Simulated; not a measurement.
ZrS2:

```
Zr S
1.0
     3.69138    0.00000    0.00000
    -1.84569    3.19683    0.00000
     0.00000    0.00000    6.04108
Zr S
1 2
Direct
  0.00000 0.00000 0.00000
  0.33333 0.66667 0.23791
  0.66667 0.33333 0.76209
```

The cell is a database's computed one.

Base run:

```yaml
Program: an electronic-structure code
Functional: LDA
Potentials_or_basis: all-electron LAPW, scalar-relativistic
Cutoff: 200 eV (chosen from the basis error)
Basis_error_allowed: 0.002 eV/atom
k_mesh: 8 × 8 × 5
Occupations: fermi-dirac, width 0.05 eV
Spin: no spin polarisation
```

Its results: band gap on the k mesh 0.94 eV, indirect (least direct gap 1.53 eV); pressure -4.5 GPa; largest force 0.297 eV/Å.

Q: The run is repeated on the same cell with these changes: functional from LDA to r2SCAN. What comes out?

A: Band gap on the k mesh 1.36 eV, indirect (least direct gap 1.95 eV); pressure 0.0 GPa; largest force 0.018 eV/Å.

r2SCAN gives the wider gap, since meta-GGAs in the generalised Kohn-Sham scheme recover part of the derivative discontinuity.

Wall-clock times with 3 atoms in the input: LDA band structure, 13 s; r2SCAN band structure, 14 s. They ran on 2 threads of Arm Neoverse V2. The times give a sense of scale, and aren't a controlled comparison. The hosts were shared, and the program was a development build.
